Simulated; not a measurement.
Runs of the program on LuSb. Symmetry: Fm-3m, No. 225, cubic system. The conventional cell has a = 6.079 Å, b = 6.079 Å, c = 6.079 Å, α = 90.00°, β = 90.00°, γ = 90.00°. Around Lu (site symmetry m-3m) lie 6 Sb at 3.04 Å. Sb (site symmetry m-3m) is surrounded by 6 Lu at 3.04 Å. The cell is a database's computed one.

```tsv
task	level	cell	k mesh	cutoff (eV)	smearing	basis error allowed	gap on the mesh (eV)	pressure (GPa)	relaxed volume (Å³/atom)
relaxation of cell and atoms	PBEsol+D4	relaxed	8 × 8 × 8	-	fermi-dirac 0.05 eV	0.001 eV/atom	-	0.0	26.49
relaxation of cell and atoms	revPBE+D4	relaxed	8 × 8 × 8	-	fermi-dirac 0.05 eV	0.001 eV/atom	-	0.0	27.51
relaxation of cell and atoms	BLYP	relaxed	8 × 8 × 8	-	fermi-dirac 0.05 eV	0.001 eV/atom	-	0.0	(a)
single point	PBE	as given	8 × 8 × 8	221	gaussian 0.03 eV	0.001 eV/atom	none	(b)	-
single point	PBE	as given	5 × 5 × 5	186	fermi-dirac 0.02 eV	0.004 eV/atom	none	0.7	-
```

Alike in all rows: potentials or basis all-electron LAPW, scalar-relativistic; no spin polarisation.

Problem. Fill in the values left out.

Solution. (a) 29.78; (b) 0.5.

Caveats: the k mesh is thin for a metal, which can move the energy by tens of meV per atom (some runs).

A k mesh can miss the band edges, and the runs leave out spin-orbit coupling on Lu, Sb.

A gap of «none» marks a metal or a gap under the smearing width.

Wall time of the runs with 2 atoms in the input: PBE single point (2 runs), 3.6 to 11 s each; revPBE+D4 cell relaxation, 29 s; BLYP cell relaxation, 40 s; PBEsol+D4 cell relaxation, 42 s. They ran on one thread of Arm Neoverse V1. The times give a sense of scale, and aren't a controlled comparison. The hosts were shared, and the program was a development build.
